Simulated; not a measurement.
Relaxation of YTl

All numbers below come from an electronic-structure code, DFT PBE, scalar-relativistic, plane waves, PAW. Run with 420 eV cutoff, 12×12×12 k-mesh, Gaussian smearing of 0.10 eV, no spin polarisation.

What was changed in YAl: Al → Tl on all its sites, cell and atoms relaxed.

Spin–orbit coupling is left out, which can shift energies with elements as heavy as these.

Input:

```yaml
crystal:
  lattice:
    - [3.7936529878, 0.0, 0.0]
    - [0.0, 3.7936529878, 0.0]
    - [0.0, 0.0, 3.7936529878]
  atoms:
    - { symbol: "Y", position: [0.5, 0.5, 0.5] }
    - { symbol: Tl, position: [0.0, 0.0, 0.0] }
basis:
  ecutwfc: 420
kpoints:
  mp_grid: { grid: [12, 12, 12] }
hamiltonian:
  xc: pbe
scf:
  occupations: { method: gaussian, width: 0.1 }
output:
  forces: true
  stress: true
  eigenvalues: true
relax:
  adjacent_minimum: "off"
  f_tol: 0.01
  max_steps: 60
  cell: { stress_tol: 0.1 }
```

F is the free energy. Steps run on the plane waves of an earlier cell, but the last one, and at times one on the way, on a freshly chosen basis, so a repeated geometry can differ a little in energy.

Steps:

```json
{"step": "1", "F − F(1) (eV)": "0.0000", "largest force component (eV/Å)": "0.000", "V (Å³/atom)": "27.299", "P (GPa)": "0.39"}
{"step": "2", "F − F(1) (eV)": "-0.0003", "largest force component (eV/Å)": "0.000", "V (Å³/atom)": "27.549", "P (GPa)": "-0.12"}
{"step": "3", "F − F(1) (eV)": "-0.0004", "largest force component (eV/Å)": "0.000", "V (Å³/atom)": "27.491", "P (GPa)": "0.00"}
{"step": "4", "F − F(1) (eV)": "-0.0005", "largest force component (eV/Å)": "0.000", "V (Å³/atom)": "27.491", "P (GPa)": "0.00"}
```

Relaxed structure:

```cif
data_structure
_symmetry_space_group_name_H-M 'P 1'
_symmetry_Int_Tables_number 1
_cell_length_a 3.8025
_cell_length_b 3.8025
_cell_length_c 3.8025
_cell_angle_alpha 90.000
_cell_angle_beta 90.000
_cell_angle_gamma 90.000
_cell_volume 54.98
loop_
_atom_site_label
_atom_site_type_symbol
_atom_site_fract_x
_atom_site_fract_y
_atom_site_fract_z
_atom_site_occupancy
Y1 Y 0.50000 0.50000 0.50000 1
Tl1 Tl 0.00000 0.00000 0.00000 1
```

The structure is cubic, space group Pm-3m (No. 221). The conventional cell has a = 3.803 Å, b = 3.803 Å, c = 3.803 Å, α = 90.00°, β = 90.00°, γ = 90.00°. Y (site symmetry m-3m) is surrounded by 8 Tl at 3.29 Å. Tl (site symmetry m-3m) is surrounded by 8 Y at 3.29 Å.

The run converged. The run took about 13 core-seconds.